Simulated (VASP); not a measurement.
The system is PtSeS.

```
CELL_PARAMETERS angstrom
3.68248 0.00000 0.00000
-1.84124 3.18912 0.00000
0.00000 0.00000 5.42638
ATOMIC_POSITIONS crystal
Pt 0.33333 0.66667 0.00807
Se 0.00000 0.00000 0.76167
S 0.66667 0.33333 0.23026
```

The cell comes from a database or a generator and needn't be the stable form of this composition.

```yaml
Program: VASP 6.6.1
Task: relaxation of cell and atoms
Functional: PBE
Dispersion: D3(BJ)
Potentials_or_basis: VASP PAW PBE potentials, release 64 (Pt, Se, S)
Cutoff: 600 eV
k_mesh: 12 × 12 × 8
Occupations: gaussian, width 0.02 eV
Spin: no spin polarisation
```

At the start: pressure -3.9 GPa; volume 21.24 Å³/atom.

Where does the relaxation end?

Over 26 steps the energy falls by 33.8 meV/atom and the volume is 18.39 Å³/atom (-13.4 %); space group P3m1 (No. 156, to 0.05 Å).

The path:
```tsv
step	energy change (eV)	largest force (eV/Å)	pressure (GPa)	volume (Å³)
1	0.0000	0.1705	-3.87	63.73
2	0.0318	1.0198	6.42	59.11
3	-0.0246	0.2716	-0.19	61.82
4	-0.0311	0.2150	-0.18	61.40
5	-0.0470	0.2594	-0.07	60.15
6	-0.0627	0.6076	0.51	57.66
7	-0.0661	0.5752	0.39	57.52
8	-0.0752	0.4828	0.11	57.09
9	-0.0879	0.3084	-0.36	56.24
10	-0.0885	0.3689	-0.83	54.49
11	-0.0933	0.2971	-0.57	55.52
12	-0.0936	0.3042	-0.64	55.33
13	-0.0969	0.1818	0.00	55.07
14	-0.0985	0.0683	0.79	54.77
15	-0.1004	0.0743	0.32	54.94
16	-0.1011	0.0805	-0.21	55.13
17	-0.1011	0.0802	-0.16	55.12
18	-0.1013	0.0351	-0.01	55.07
19	-0.1013	0.0159	0.07	55.05
20	-0.1013	0.0131	0.07	55.05
21	-0.1014	0.0080	0.00	55.08
22	-0.1014	0.0114	-0.02	55.09
23	-0.1014	0.0118	-0.01	55.10
24	-0.1014	0.0192	0.03	55.13
25	-0.1014	0.0080	0.02	55.15
26	-0.1014	0.0042	-0.01	55.18
```

Final structure:
```xyz
3
Lattice="3.6764 0.0000 0.0000 -1.8382 3.1838 0.0000 0.0000 0.0000 4.7144" Properties=species:S:1:pos:R:3 pbc="T T T"
Pt    0.0000    2.1226    0.0445
Se    0.0000    0.0000    3.4467
S     1.8382    1.0613    1.2231
```

The PBE+D3(BJ) cell relaxation behind this (3 atoms in its input) took 17 min of wall time on one MPI rank of Intel Xeon 6975P-C (Granite Rapids). Command: `mpirun -np 1 vasp_std > vasp.out`. The host was shared with other jobs.
